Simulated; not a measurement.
K$_{2}$HgO$_{2}$: settings compared

input.yaml:

```yaml
crystal:
  lattice:
    - [0.0, 3.908267, 0.0]
    - [3.908267, 0.0, 0.0]
    - [1.954134, 1.954134, -6.905136]
  atoms:
    - { symbol: K, position: [0.331, 0.331, 0.338] }
    - { symbol: K, position: [0.669, 0.669, 0.662] }
    - { symbol: Hg, position: [0.0, 0.0, 0.0] }
    - { symbol: O, position: [0.141, 0.141, 0.718] }
    - { symbol: O, position: [0.859, 0.859, 0.282] }
  symmetry: { tolerance: 0.0003 }
kpoints:
  mp_grid: { grid: [5, 5, 5], shift: [0, 0, 0] }
magnetization:
  spin_polarized: false
scf:
  occupations: { method: fermi_dirac }
hamiltonian:
  pseudopotentials: { kind: paw }
  xc: pbe
basis:
  ecutwfc: 420
output:
  forces: true
  stress: true
  eigenvalues: true
relax:
  max_steps: 40
  cell: {}
```

Launch command:

```bash
dft run input.yaml --threads 1 --pin off --max-ram 2560MiB --backend cpu --events-out ev --progress --plain --runs-dir out
```

Origin of the cell: a database entry, scaled a little.

The smearing width isn't typed, so it takes its default of 0.1 eV.

Output of this run (shortened):

```
Pseudopotentials: kind: paw
Pseudopotential: K, paw, valence charge 9, recommended cutoff 420 eV (normal), K.paw
Pseudopotential: Hg, paw, valence charge 20, recommended cutoff 420 eV (normal), Hg.paw
Pseudopotential: O, paw, valence charge 6, recommended cutoff 420 eV (normal), O.paw
Functional definition: PBE
  exchange = pbe_x(kappa = kappa, mu = beta*pi^2/3)
  correlation = pbe_c(beta = beta)
Crystal: 5 atoms, lattice volume = 105.473 Å³
Basis set: ecut = 420 eV, 2083 PW (Γ), exchange–correlation on 54×54×100 points (8 copies of the dense FFT grid, shifted against one another)
Bands: 30, of which v1, the nominal top of the filled ones, is band 25 counted from 1 (24 counted from 0)
Symmetry: 16 space group operations
Space group: I4/mmm (ITA 139), of the structure as read, at distance tolerance 1.4e-3 Å
[… 7 lines left out …]
Initial density: superposition of atomic densities (neutral atoms: chi_scale 0, normalization atom), corrected by the library's trained network
Functional: x = pbe(κ = 0.804, μ = 0.219515), c = pbe(β = 0.066725)
SCF iter   1: F=—  HF=-18024.321460 eV  Δρ=9.55e-4  dr2=2.27e-4
SCF iter   2: F=—  HF=-18024.324134 eV  Δρ=5.39e-4  dr2=6.92e-5
SCF iter   3: F=—  HF=-18024.324686 eV  Δρ=2.62e-4  dr2=4.67e-5
SCF iter   4: F=—  HF=-18024.324705 eV  Δρ=6.91e-5  dr2=1.71e-6
SCF iter   5: F=—  HF=-18024.324711 eV  Δρ=2.09e-5  dr2=3.72e-7
SCF iter   6: F=-18024.324712 eV  HF=-18024.324711 eV  Δρ=5.04e-6  dr2=3.15e-8
relax step   1: F+E_penalty+E_count = -18024.324712 eV  Δ(F+E_penalty+E_count) = +0.000e0 eV  max|allowed force component| = 6.318e-1 eV/Å  Δτ_max = 0.0000 Å  P = +3.024 GPa  Ω = 105.473 Å³ […]
relax step   2: F+E_penalty+E_count = -18024.338238 eV  Δ(F+E_penalty+E_count) = -1.353e-2 eV  max|allowed force component| = 3.270e-1 eV/Å  Δτ_max = 0.0637 Å  P = -0.517 GPa  Ω = 114.872 Å³ […]
relax step   3: F+E_penalty+E_count = -18024.367625 eV  Δ(F+E_penalty+E_count) = -2.939e-2 eV  max|allowed force component| = 3.796e-2 eV/Å  Δτ_max = 0.0762 Å  P = -0.137 GPa  Ω = 112.504 Å³ […]
relax step   4: F+E_penalty+E_count = -18024.370291 eV  Δ(F+E_penalty+E_count) = -2.666e-3 eV  max|allowed force component| = 2.061e-2 eV/Å  Δτ_max = 0.0123 Å  P = +0.006 GPa  Ω = 111.789 Å³ […]
relax step   5: F+E_penalty+E_count = -18024.370782 eV  Δ(F+E_penalty+E_count) = -4.907e-4 eV  max|allowed force component| = 7.107e-3 eV/Å  Δτ_max = 0.0022 Å  P = -0.007 GPa  Ω = 111.584 Å³ […]
relax step   6: F+E_penalty+E_count = -18024.383026 eV  Δ(F+E_penalty+E_count) = -1.224e-2 eV  max|allowed force component| = 7.072e-3 eV/Å  Δτ_max = 0.0000 Å  P = +0.165 GPa  Ω = 111.584 Å³  stress off target by 1.87e-1 GPa […]
relax step   7: F+E_penalty+E_count = -18024.382504 eV  Δ(F+E_penalty+E_count) = +5.218e-4 eV  max|allowed force component| = 2.026e-3 eV/Å  Δτ_max = 0.0012 Å  P = +0.031 GPa  Ω = 112.195 Å³ […]
relax step   8: F+E_penalty+E_count = -18024.383363 eV  Δ(F+E_penalty+E_count) = -8.592e-4 eV  max|allowed force component| = 1.965e-3 eV/Å  Δτ_max = 0.0000 Å  P = +0.036 GPa  Ω = 112.195 Å³  stress off target by 4.32e-2 GPa […]
SCF 8 converged in 7 iterations: F = -18024.383363 eV  dr2 = 4.19e-12
basis re-selected at this cell: Δ(F+E_penalty+E_count) = -8.592e-4 eV, ΔP = +0.006 GPa vs the last step (what re-selecting the basis moved, of the pressure what is left beyond the Pulay corre […]
SCF converged after 7 iterations
Free energy (F): -18024.383363 eV
Harris-Foulkes:  -18024.383363 eV  (|F-HF|=0.00e0)
Internal energy: -18024.383355 eV  (E = F + TS)
E sigma→0 (E₀):  -18024.383359 eV
Entropy (-TS):   -0.000009 eV (-0.002 meV/atom)
Fermi energy:    6.452566 eV
--- Per-component energies (eV) ---
  E_band       = -744.928971
  E_kinetic    = 1459.671179
  E_local      = -5503.915888  (includes V_loc(G=0)·N_el)
  E_nonlocal   = 192.753594
  E_hartree    = 2227.777865
  E_xc         = -639.384724
  E_vxc        = -781.559071  (∫ρ·V_xc dr)
  E_paw        = -11821.911212  (= ΣΔE_a)
  E_vpaw       = -567.440298  (= ΣTr[D̂ρ^β])
  E_aug_tail   = 0.005712  (compensation charges beyond the density's cutoff)
  E_ewald      = -3939.379881
  E_smearing   = -0.000009  (= −TS)
  Σ components = -18024.383363   (vs F -18024.383363, Δ=0.00e0)
--- Forces (eV/Å), atoms counted from 1 ---
  atom   1  K      0.000000     0.000000    -0.000091
  atom   2  K     -0.000000    -0.000000     0.000091
  atom   3  Hg    -0.000000    -0.000000     0.000000
  atom   4  O      0.000000     0.000000    -0.001965
  atom   5  O     -0.000000    -0.000000     0.001965
  max |Σ_I F_I| component: 4.34e-19 eV/Å
--- Stress (GPa, compression-positive) ---
        0.043215       0.000000       0.000000
        0.000000       0.043215       0.000000
        0.000000       0.000000       0.022735
  P = ⅓ Tr σ = 0.0364 GPa (0.364 kbar)
--- Relaxed structure (6 steps of the walk, 6 accepted, 2 SCFs on fresh bases) ---
  F+E_penalty+E_count = -18024.383363 eV   max|allowed force component| = 1.965e-3 eV/Å   (the final SCF, on the basis selected at the relaxed cell)
  cell:  # Å, volume = 112.1951 Å³
    - [-2.620e-15, 3.994192, 1.446e-7]
    - [3.994192, -2.620e-15, 1.446e-7]
    - [1.997096, 1.997096, -7.032600]
  atoms:
    - { symbol: K, position: [0.330948, 0.330948, 0.338105] }
    - { symbol: K, position: [0.669052, 0.669052, 0.661895] }
    - { symbol: Hg, position: [1.507e-19, 1.507e-19, -3.014e-19] }
    - { symbol: O, position: [0.141126, 0.141126, 0.717748] }
    - { symbol: O, position: [0.858874, 0.858874, 0.282252] }
```

The same input was run again with these changes:

1. `scf.mixing.algorithm` default → msr1; `scf.mixing.beta` default → 0.1; `scf.occupations.method` fermi_dirac → gaussian; `scf.occupations.width` default → 0.1
2. `basis.ecutwfc` 420 → "40.4 Ry"; `scf.convergence.dr2_threshold` default → 1.0e-08
3. `basis.xc_grid` default → 1; `scf.convergence.dr2_threshold` default → 1.0e-09
4. `basis.ecutrho_ratio` default → 0; `scf.max_iter` default → 100

```tsv
run	end	SCF iterations	volume (Å³/atom)	max force component (eV/Å)	moment (μB)	ΔE(σ→0) (meV/atom)
base	converged	50	22.44	0.002	–	0
1	converged	55	22.44	0.002	–	0.00
2	converged	40	22.49	0.003	–	-2.76
3	converged	59	22.44	0.002	–	-0.01
4	input refused	0	–	–	–	–
```

Energies are compared only where functional, datasets, charge and starting cell are the same.

Caveats of the base run: no spin-orbit coupling, though heavy elements are present; the relaxation held the start's symmetry, so the end may be a saddle point.

The base run ran for 32 s on 1 thread of Arm Neoverse V1, with other jobs on the host, peak memory 0.38 GiB, from the program's own first density.
